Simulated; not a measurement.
An input for the program (CsBr):

run.py

```python
import json

import ase.io
import numpy as np

import dft as az

atoms = ase.io.read("CsBr.cif")
atoms.info.pop("occupancy", None)
atoms.set_initial_magnetic_moments([[0.289, 0.289, 0.289], [0.0, 0.0, 0.0]])

calculation = (
    az.Crystal.from_ase(atoms)
    .calculation()
    .kpoints(6, 6, 6)
    .functional("lda")
    .pseudopotentials(kind="paw", accuracy="stringent", xc_functional="pbe")
    .spin("noncollinear", soc=False)
    .occupations(method="methfessel_paxton", width=0.01)
    .xc_energy_on_converged_density(("pbe", "pbesol", "rpbe", "revpbe", "blyp"))
    .forces()
    .stress()
    .band_table(publish=True)
)
outcome = calculation.run(threads=2, events_out="events.jsonl")

report = outcome.report
for line in open("events.jsonl"):
    event = json.loads(line)
    if event["event"] == "scf_iter":
        d = event["data"]
        print(f"SCF {d['iter']:3d}  HF = {d['harris_foulkes_ev']:.6f} eV  dr2 = {d['dr2_ev']:.2e} eV")
    elif event["event"] in ("relax_step", "md_step"):
        d = event["data"]
        print(f"{event['event']} {d['step']:3d}  E = {d['lagrangian_ev']:.6f} eV")
np.set_printoptions(precision=5, suppress=True, linewidth=110)
print("converged:", report["converged"], "after", report["n_iterations"], "iterations")
print(f"free energy {report['free_energy_ev']:.6f} eV, Fermi level {report['fermi_energy_ev']:.4f} eV")
for key in ("band_edges_ev", "magnetization_mub", "site_moments_mub", "site_moments_nc_mub", "forces_ev_ang",
                "stress_gpa"):
    if report.get(key) is not None:
        print(key, np.array(report[key]), sep="\n")
```

File CsBr.cif:

```cif
data_CsBr
_cell_length_a 5.17748543
_cell_length_b 5.17748543
_cell_length_c 5.17748543
_cell_angle_alpha 60.00000000
_cell_angle_beta 60.00000000
_cell_angle_gamma 60.00000000
_space_group_name_H-M_alt 'P1'
_space_group_name_Hall 'P 1'
_space_group_IT_number 1
loop_
_space_group_symop_operation_xyz
'x,y,z'
loop_
_atom_site_label
_atom_site_type_symbol
_atom_site_symmetry_multiplicity
_atom_site_Wyckoff_symbol
_atom_site_fract_x
_atom_site_fract_y
_atom_site_fract_z
_atom_site_occupancy
Cs1 Cs 1 a 0.0000000000 0.0000000000 0.0000000000 1
Br1 Br 1 a 0.5000000000 0.5000000000 0.5000000000 1
```

Potentials or basis: SSSP precision PAW.

Command:

```bash
$ python run.py
```

Problem. What does the program do with it?

Solution. The run stopped without a result. It printed:

Output:

```text
Traceback (most recent call last):
  File "run.py", line 25, in <module>
  [frames inside libraries left out]
dft.RefusalError: no pseudopotential record for Cs at pseudopotentials/Cs.paw. Nothing was run.
  By this build's list the table `kind: paw`, `accuracy: stringent` of `hamiltonian.pseudopotentials` has no Cs in this build's library.
Fix: take Cs from another table that serves this run, or name a record of your own for Cs alone.
  `kind`, and `accuracy` or `source` (`level` with this project's own files alone, `core` of norm-conserving files with no table named), under `hamiltonian.pseudopotentials` apply to every element of the deck. For PBE this build's library has files of Cs, which may not all serve this run, under
    kind: paw      source: dft or jth (the limits of `source: dft`: that key's Limitations)
    kind: nc       source: dft or spms, or accuracy: standard or stringent
  To change Cs alone, name a record of the deck's `kind` under `hamiltonian.pseudopotentials.paw`, as `Cs: <path>` (`python -m dft.pseudopotential add <file.upf> <file.paw>` makes one from a UPF file).
  `python` is the interpreter of the environment that holds the engine's wheel, or a checkout's `.venv/bin/python`.
```

Time and hardware: the run behind this (2 atoms in its input) lasted 0.77 s of wall time on 2 threads of Arm Neoverse V1. The host was shared with other jobs. The program was a development build.
